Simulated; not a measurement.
HgTe: the effect of functional

Crystal: HgTe.

```
CELL_PARAMETERS angstrom
-2.98343 2.98343 1.52758
2.98343 -2.98343 1.52758
2.98343 2.98343 -1.52758
ATOMIC_POSITIONS crystal
Hg 0.75000 0.25000 0.50000
Te 0.00000 0.00000 0.00000
```

Measurements of this composition are mostly on another form, of space group No. 216.

The cell isn't the ideal one: volume scaled by 0.94.

Alike in all runs:

- Program: an electronic-structure code
- Task: single point
- Potentials or basis: all-electron LAPW, scalar-relativistic
- Basis error allowed: 0.001 eV/atom
- k mesh: 10 × 10 × 10
- Occupations: fermi-dirac, width 0.05 eV
- Spin: no spin polarisation

```csv
functional,cutoff,pressure (GPa)
LDA,218 eV (chosen from the basis error),-2.4
PBEsol,218 eV (chosen from the basis error),?
r2SCAN,217 eV (chosen from the basis error),2.0
```

Question: What does the run with functional PBEsol give?

Answer: Pressure -0.7 GPa.

Wall times with 2 atoms in the input: LDA single point, 57 s; PBEsol single point, 63 s; r2SCAN single point, 69 s. They ran on one thread of Arm Neoverse V2. This isn't a like-for-like benchmark. The hosts were shared, so the times are rough. The program was a development build.
